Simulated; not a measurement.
**ZnAs2: levels and charges under dearer methods**

A database entry relaxed whole under r2SCAN at zero pressure (P2_1/c, No. 14):

```
Zn As
1.0
     9.27150    0.00000   -0.01984
     0.00000    7.68889    0.00000
    -1.71752    0.00000    7.82781
Zn As
8 16
Cartesian
  3.2218 0.7702 1.7417
  5.1909 4.6146 2.1524
  4.3322 6.9187 6.0663
  2.3630 3.0743 5.6556
  0.0797 5.7622 3.0859
  8.3330 1.9177 0.8081
  7.4743 1.9267 4.7220
  -0.7790 5.7712 6.9998
  1.5078 3.7832 3.4119
  6.9049 7.6277 0.4822
  6.0462 3.9057 4.3961
  0.6491 0.0612 7.3258
  3.1931 3.2619 1.7097
  5.2197 7.1063 2.1844
  4.3609 4.4270 6.0983
  2.3343 0.5826 5.6236
  -0.0529 1.9700 3.0716
  8.4656 5.8145 0.8225
  7.6069 5.7189 4.7364
  -0.9116 1.8744 6.9855
  1.4578 0.1001 3.3842
  6.9549 3.9446 0.5099
  6.0962 7.5888 4.4238
  0.5991 3.7443 7.2981
```

Its volume is 23.24 Å³ an atom, -0.2 % against the entry's 23.29, a cell as deposited in COD (1974).

Single points on this cell with plane-wave PAW DFT (r2SCAN 500 eV, hybrids 420 eV; fermi-dirac occupations of width 0.020 eV; no moments): r2SCAN on a 4×4×4 Γ-centred mesh; HSE06 on a 2×2×2 Γ-centred mesh; PBE0 on a 2×2×2 Γ-centred mesh.

Question: What does each level give for gap and charges?

Answer: The runs give:

```tsv
level	gap (eV), or kind	pressure (GPa)	Bader charge of Zn (e)	Bader charge of As (e)
r2SCAN	0.52	0.0	+0.57	-0.29
HSE06	0.95	1.0	+0.60	-0.30
PBE0	1.60	0.8	+0.60	-0.30
```

Under r2SCAN the gap is 0.52 eV, over mesh and band path. HSE06 moves it by +0.43 eV and PBE0 by +1.08 eV; PBE0 keeps its exact exchange at long range, which widens the gap over HSE06's by 0.65 eV on their common mesh.

Caveats: the relaxation kept the start's symmetry; HSE06 is read on its mesh and at the zone's corners, PBE0 on its mesh alone; hybrid pressures are good to a few tenths of a GPa; no spin-orbit coupling, which narrows gaps of heavier elements; pressure is positive in compression.

Cost: 4 timed runs behind this (inputs of 24 atoms) took 2.6 to 7.3 min of wall time each, on 6 threads of Intel Xeon 6975P-C (Granite Rapids). Launch command: `dft run input.yaml --threads 6 --pin off --max-ram 14336MiB --backend cpu --events-out ev --progress --plain --runs-dir out`. The hosts were shared, so the times are rough. The program was a development build.
